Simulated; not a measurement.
CaZn26S27: frames of a relaxation, Ca_Zn, charge +0, atoms relaxed at the host's cell

Level of theory: PBE, no spin polarisation, scalar-relativistic; plane waves to 420 eV (PAW set soft_2), k-mesh 2×2×2.

Positions in Å and forces in eV/Å; free energies count from the last frame.

```
54
Lattice="8.164 0.000 -8.164 0.000 8.164 -8.164 8.164 8.164 0.000" Properties=species:S:1:pos:R:3:forces:R:3 pbc="T T T" step=1 dE=1.411eV
Ca    5.442    8.164   -8.164    0.000    0.000    0.000
Zn    8.164   10.885   -8.164    0.039    0.039    0.085
Zn   10.885   13.606   -8.164   -0.039   -0.039    0.085
Zn    5.442    5.442   -5.442   -0.085   -0.039    0.039
Zn    8.164    8.164   -5.442    0.039    0.085    0.039
Zn    2.721    2.721   -5.442   -0.010    0.010    0.010
Zn    5.442   10.885  -10.885   -0.085    0.039   -0.039
Zn    8.164   13.606  -10.885    0.002   -0.002   -0.002
Zn    2.721    8.164  -10.885   -0.039    0.085   -0.039
Zn    2.721    8.164   -5.442   -0.039   -0.085    0.039
Zn    5.442   10.885   -5.442    0.085    0.039    0.039
Zn    0.000    5.442   -5.442    0.010   -0.010    0.010
Zn    2.721    5.442   -2.721   -0.010   -0.010   -0.010
Zn    5.442    8.164   -2.721    0.000    0.000    0.010
Zn    0.000    2.721   -2.721    0.010    0.010   -0.010
Zn    2.721   10.885   -8.164   -0.039    0.039   -0.085
Zn    5.442   13.606   -8.164    0.000    0.010    0.000
Zn    0.000    8.164   -8.164   -0.010    0.000    0.000
Zn    8.164    8.164  -10.885    0.039   -0.085   -0.039
Zn   10.885   10.885  -10.885   -0.002    0.002   -0.002
Zn    5.442    5.442  -10.885    0.085   -0.039   -0.039
Zn    8.164    5.442   -8.164    0.039   -0.039   -0.085
Zn   10.885    8.164   -8.164    0.010    0.000    0.000
Zn    5.442    2.721   -8.164    0.000   -0.010    0.000
Zn    8.164   10.885  -13.606    0.002    0.002    0.002
Zn   10.885   13.606  -13.606   -0.002   -0.002    0.002
Zn    5.442    8.164  -13.606    0.000    0.000   -0.010
S     6.803    6.803   -9.524    1.791   -1.791   -1.791
S     9.524    9.524   -9.524   -0.003    0.002   -0.002
S    12.245   12.245   -9.524   -0.002    0.003   -0.002
S     6.803    4.082   -6.803    0.002    0.003    0.002
S     9.524    6.803   -6.803   -0.003   -0.002    0.002
S    12.245    9.524   -6.803    0.003   -0.003   -0.003
S     6.803    9.524  -12.245    0.002    0.002    0.003
S     9.524   12.245  -12.245    0.000    0.000    0.000
S    12.245   14.966  -12.245   -0.002   -0.002    0.003
S     4.082    6.803   -6.803   -1.791   -1.791    1.791
S     6.803    9.524   -6.803    1.791    1.791    1.791
S     9.524   12.245   -6.803    0.000    0.000   -0.035
S     4.082    4.082   -4.082    0.035    0.000    0.000
S     6.803    6.803   -4.082    0.002   -0.002   -0.003
S     9.524    9.524   -4.082    0.000   -0.035    0.000
S     4.082    9.524   -9.524   -1.791    1.791   -1.791
S     6.803   12.245   -9.524    0.002   -0.003   -0.002
S     9.524   14.966   -9.524    0.003   -0.002   -0.002
S     9.524    6.803  -12.245    0.000    0.035    0.000
S    12.245    9.524  -12.245   -0.002    0.002   -0.003
S    14.966   12.245  -12.245   -0.035    0.000    0.000
S     9.524    4.082   -9.524    0.000    0.000    0.035
S    12.245    6.803   -9.524    0.003    0.003    0.003
S    14.966    9.524   -9.524   -0.003   -0.003    0.003
S     9.524    9.524  -14.966    0.003    0.002    0.002
S    12.245   12.245  -14.966   -0.002   -0.003    0.002
S    14.966   14.966  -14.966   -0.003    0.003   -0.003
```

```
54
Lattice="8.164 0.000 -8.164 0.000 8.164 -8.164 8.164 8.164 0.000" Properties=species:S:1:pos:R:3:forces:R:3 pbc="T T T" step=2 dE=0.067eV
Ca    5.442    8.164   -8.164    0.000    0.000    0.000
Zn    8.195   10.916   -8.171   -0.013   -0.013    0.074
Zn   10.853   13.574   -8.171    0.013    0.013    0.074
Zn    5.450    5.411   -5.411   -0.074    0.013   -0.013
Zn    8.195    8.156   -5.411   -0.013    0.074   -0.013
Zn    2.724    2.719   -5.445    0.000    0.000    0.000
Zn    5.450   10.916  -10.916   -0.074   -0.013    0.013
Zn    8.166   13.604  -10.887   -0.010    0.010    0.010
Zn    2.689    8.156  -10.916    0.013    0.074    0.013
Zn    2.689    8.171   -5.411    0.013   -0.074   -0.013
Zn    5.435   10.916   -5.411    0.074   -0.013   -0.013
Zn   -0.002    5.445   -5.445    0.000    0.000    0.000
Zn    2.724    5.445   -2.719    0.000    0.000    0.000
Zn    5.442    8.164   -2.720    0.000    0.000    0.003
Zn   -0.002    2.719   -2.719    0.000    0.000    0.000
Zn    2.689   10.916   -8.156    0.013   -0.013   -0.074
Zn    5.442   13.607   -8.164    0.000    0.003    0.000
Zn   -0.002    8.164   -8.164   -0.003    0.000    0.000
Zn    8.195    8.171  -10.916   -0.013   -0.074    0.013
Zn   10.883   10.887  -10.887    0.010   -0.010    0.010
Zn    5.435    5.411  -10.916    0.074    0.013    0.013
Zn    8.195    5.411   -8.156   -0.013    0.013   -0.074
Zn   10.886    8.164   -8.164    0.003    0.000    0.000
Zn    5.442    2.720   -8.164    0.000   -0.003    0.000
Zn    8.166   10.887  -13.604   -0.010   -0.010   -0.010
Zn   10.883   13.604  -13.604    0.010    0.010   -0.010
Zn    5.442    8.164  -13.607    0.000    0.000   -0.003
S     6.916    6.690   -9.637    0.322   -0.322   -0.322
S     9.531    9.527   -9.527   -0.046    0.000    0.000
S    12.243   12.239   -9.527    0.000    0.046    0.000
S     6.805    4.075   -6.801    0.000    0.046    0.000
S     9.531    6.801   -6.801   -0.046    0.000    0.000
S    12.247    9.523   -6.804   -0.007    0.007    0.007
S     6.805    9.527  -12.252    0.000    0.000    0.046
S     9.524   12.245  -12.245    0.000    0.000    0.000
S    12.243   14.964  -12.252    0.000    0.000    0.046
S     3.969    6.690   -6.690   -0.322   -0.322    0.322
S     6.916    9.637   -6.690    0.322    0.322    0.322
S     9.524   12.245   -6.785    0.000    0.000   -0.110
S     4.064    4.082   -4.082    0.110    0.000    0.000
S     6.805    6.801   -4.075    0.000    0.000   -0.046
S     9.524    9.542   -4.082    0.000   -0.110    0.000
S     3.969    9.637   -9.637   -0.322    0.322   -0.322
S     6.805   12.252   -9.527    0.000   -0.046    0.000
S     9.518   14.964   -9.527    0.046    0.000    0.000
S     9.524    6.785  -12.245    0.000    0.110    0.000
S    12.243    9.527  -12.239    0.000    0.000   -0.046
S    14.984   12.245  -12.245   -0.110    0.000    0.000
S     9.524    4.082   -9.542    0.000    0.000    0.110
S    12.247    6.804   -9.523   -0.007   -0.007   -0.007
S    14.965    9.523   -9.523    0.007    0.007   -0.007
S     9.518    9.527  -14.964    0.046    0.000    0.000
S    12.243   12.252  -14.964    0.000   -0.046    0.000
S    14.965   14.968  -14.968    0.007   -0.007    0.007
```

```
54
Lattice="8.164 0.000 -8.164 0.000 8.164 -8.164 8.164 8.164 0.000" Properties=species:S:1:pos:R:3:forces:R:3 pbc="T T T" step=5 dE=0.000eV
Ca    5.442    8.164   -8.164    0.000    0.000    0.000
Zn    8.197   10.919   -8.166    0.000    0.000   -0.006
Zn   10.851   13.572   -8.166    0.000    0.000   -0.006
Zn    5.445    5.408   -5.408    0.006    0.000    0.000
Zn    8.197    8.161   -5.408    0.000   -0.006    0.000
Zn    2.723    2.720   -5.444   -0.002    0.002    0.002
Zn    5.445   10.919  -10.919    0.006    0.000    0.000
Zn    8.164   13.606  -10.885    0.000    0.000    0.000
Zn    2.687    8.161  -10.919    0.000   -0.006    0.000
Zn    2.687    8.166   -5.408    0.000    0.006    0.000
Zn    5.440   10.919   -5.408   -0.006    0.000    0.000
Zn   -0.002    5.444   -5.444    0.002   -0.002    0.002
Zn    2.723    5.444   -2.720   -0.002   -0.002   -0.002
Zn    5.442    8.164   -2.723    0.000    0.000    0.001
Zn   -0.002    2.720   -2.720    0.002    0.002   -0.002
Zn    2.687   10.919   -8.161    0.000    0.000    0.006
Zn    5.442   13.605   -8.164    0.000    0.001    0.000
Zn    0.001    8.164   -8.164   -0.001    0.000    0.000
Zn    8.197    8.166  -10.919    0.000    0.006    0.000
Zn   10.885   10.885  -10.885    0.000    0.000    0.000
Zn    5.440    5.408  -10.919   -0.006    0.000    0.000
Zn    8.197    5.408   -8.161    0.000    0.000    0.006
Zn   10.883    8.164   -8.164    0.001    0.000    0.000
Zn    5.442    2.723   -8.164    0.000   -0.001    0.000
Zn    8.164   10.885  -13.606    0.000    0.000    0.000
Zn   10.885   13.606  -13.606    0.000    0.000    0.000
Zn    5.442    8.164  -13.605    0.000    0.000   -0.001
S     6.947    6.659   -9.668    0.005   -0.005   -0.005
S     9.524    9.526   -9.526   -0.002   -0.001    0.001
S    12.243   12.246   -9.526    0.001    0.002    0.001
S     6.805    4.082   -6.801   -0.001    0.002   -0.001
S     9.524    6.801   -6.801   -0.002    0.001   -0.001
S    12.246    9.524   -6.804    0.002   -0.002   -0.002
S     6.805    9.526  -12.245   -0.001   -0.001    0.002
S     9.524   12.245  -12.245    0.000    0.000    0.000
S    12.243   14.964  -12.245    0.001    0.001    0.002
S     3.938    6.659   -6.659   -0.005   -0.005    0.005
S     6.947    9.668   -6.659    0.005    0.005    0.005
S     9.524   12.245   -6.794    0.000    0.000    0.004
S     4.073    4.082   -4.082   -0.004    0.000    0.000
S     6.805    6.801   -4.082   -0.001    0.001   -0.002
S     9.524    9.533   -4.082    0.000    0.004    0.000
S     3.938    9.668   -9.668   -0.005    0.005   -0.005
S     6.805   12.245   -9.526   -0.001   -0.002    0.001
S     9.525   14.964   -9.526    0.002    0.001    0.001
S     9.524    6.794  -12.245    0.000   -0.004    0.000
S    12.243    9.526  -12.246    0.001   -0.001   -0.002
S    14.976   12.245  -12.245    0.004    0.000    0.000
S     9.524    4.082   -9.533    0.000    0.000   -0.004
S    12.246    6.804   -9.524    0.002    0.002    0.002
S    14.966    9.524   -9.524   -0.002   -0.002    0.002
S     9.525    9.526  -14.964    0.002   -0.001   -0.001
S    12.243   12.245  -14.964    0.001   -0.002   -0.001
S    14.966   14.967  -14.967   -0.002    0.002   -0.002
```

Run times: 4 timed runs behind this (inputs of 2 to 54 atoms) took 0.85 to 91 s of wall time each, on 8 threads of Arm Neoverse V1. For example: PBE cell relaxation (2 atoms), 1.8 s; PBE single point (54 atoms), 22 s; PBE relaxation (54 atoms), 91 s. Launch command: `dft run input.yaml --threads 8 --pin off --max-ram 16384MiB --backend cpu --events-out ev --progress --plain --runs-dir out`. This isn't a like-for-like benchmark. The machines were shared, and the program was a development build.
